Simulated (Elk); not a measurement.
## A series in volume per atom on Mg

All-electron APW+lo DFT of a crystal at fixed atoms; charges and moments inside the muffin-tin spheres and between them, moments signed along the start. The results are calculated, by Elk 11.2.3 patched.

Cell of the first row (space group R-3m, No. 166):
```
cell vectors (Å)
   1.5602     0.9008     7.5427
  -1.5602     0.9008     7.5427
   0.0000    -1.8015     7.5427
atoms (fractions of the cell vectors)
Mg  0.00000  0.00000  0.00000
Mg  0.22194  0.22194  0.22194
Mg  0.77806  0.77806  0.77806
```

Settings of every row: method all-electron APW+lo; functional PBE; relativity scalar; k mesh 10x10x10; filling fermi-dirac; smearing width 0.0544 eV; radius times cutoff 8; density cutoff 16 1/bohr; wave l max 10; potential l max 7; inner l max 3; radial mesh scale 2; empty states per atom 8; radial step 4; loop limit 120; point nuclei yes; added local orbitals Mg d.

Atom:
| element | start moment (sign of the seed field) | sphere radius (Å) |
| --- | --- | --- |
| Mg | 0 | 1.1642 |
| Mg | 0 | 1.1642 |
| Mg | 0 | 1.1642 |

Limits: the cell comes from a prototype or a list of computed structures and needn't be the stable phase.

| row | volume per atom (Å³) | interstitial charge (electrons) |
| --- | --- | --- |
| 1 | 21.2 | 4.4944 |
| 2 | 21.652 | 4.5212 |
| 3 | 22.103 | 4.5463 |
| 4 | 22.328 | 4.5584 |
| 5 | 22.554 | 4.5700 |
| 6 | 22.779 | 4.5814 |
| 7 | 23.005 | ? |
| 8 | 23.456 | 4.6134 |
| 9 | 23.907 | 4.6333 |

Question: what interstitial charge should row 7 give?

Worked fit of interstitial charge. Take t = volume per atom − 22, in Å³. The shown rows have t = -0.8, -0.348, 0.103, 0.328, 0.554, 0.779, 1.456, 1.907. Least squares give interstitial charge = 4.54064 + 0.054987 × t − 0.003382 × t² electrons; a straight line predicts inner rows, each left out in turn, worse (root mean square 0.002 against 0.00011 electrons). The rows lie off it by -0.0001, 0.0001, 0.0000, 0.0001, -0.0001, 0.0000, -0.0001, 0.0001. The withheld row has t = 1.005, so the fit gives 4.54064 + 0.054987 × (1.005) − 0.003382 × (1.005)² = 4.5925 electrons.

The calculation gave 4.5924 electrons. The fit lies 0.0001 electrons (0.072 % of the column's range) above it, one unit of the last digit.

Run times: 9 timed runs behind this (inputs of 3 atoms) needed 2.1 to 6.5 min of wall time each (median 3 min), on one thread of Arm Neoverse V1 or Intel Xeon Platinum 8488C (Sapphire Rapids). Launch command: `OMP_NUM_THREADS=1 elk`. The hosts were shared, so the times are rough.
